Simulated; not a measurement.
# YIn3, one cell by several methods

```
Y In
1.0
     4.60000    0.00000    0.00000
     0.00000    4.60000    0.00000
     0.00000    0.00000    4.60000
Y In
1 3
Cartesian
  0.0000 0.0000 0.0000
  0.0000 2.3000 2.3000
  2.3000 0.0000 2.3000
  2.3000 2.3000 0.0000
```

Atom numbers follow the list: Y1, In2, In3, In4.

The cell is COD entry 1539399, as deposited and not checked against the literature; nothing was relaxed.

No spin–orbit coupling, which matters for the heavy atoms here.

Levels of theory: DFT, PBEsol, PAW with the program's default frozen-core files, scalar-relativistic; DFT, PBEsol, all-electron PAW with datasets made for the crystal, scalar-relativistic; DFT, PBEsol, all-electron LAPW, scalar-relativistic.

For PAW: a Γ-centred 8×8×8 k mesh, Fermi–Dirac smearing of 0.08 eV, cutoff 420 eV, no spin polarisation; the PAW files were made with PBE, and the program remakes their frozen cores for this functional. The crystal-made all-electron datasets (AE datasets) take a cutoff of 260 eV at this cell. LAPW targets a basis error of 1 meV/atom. The runs share mesh, smearing and spin set-up. Plane-wave (PAW) pressures include the program's estimate of the Pulay term.

Stress and pressure are positive in compression.

Spin–orbit coupling is left out, which moves gradients at and beside heavy atoms by some per cent and at worst by a factor of two.

In a metal, gradients converge slowly with the k mesh: the values move by tens of per cent from one mesh to another, at times in sign, so only the comparison on one mesh counts.

Levels count from the Fermi level.

```
                                               quantity     PAW  AE datasets    LAPW
                                         pressure (GPa)   -1.28        -1.28   -1.28
                         highest filled level at Γ (eV)  -1.585       -1.584  -1.585
                           lowest empty level at Γ (eV)   2.059        2.059   2.059
                         highest filled level at X (eV)  -1.020       -1.021  -1.021
                           lowest empty level at X (eV)   1.444        1.444   1.444
                         highest filled level at R (eV)  -2.391       -2.391  -2.391
                           lowest empty level at R (eV)   1.904        1.904   1.904
largest principal field gradient Vzz at In2 (10²¹ V/m²)   11.26        11.31       –
```

PAW's pressure differs from the LAPW value by about 0.01 GPa or less.

Cost: 3 timed runs behind this (inputs of 4 atoms) took 23 to 65 s of wall time each, on one thread of Arm Neoverse V2. Launch command: `dft run input.yaml --threads 1 --pin off --max-ram 4096MiB --backend cpu --events-out ev --progress --plain --runs-dir out`. The hosts were shared with other jobs. The program was a development build.
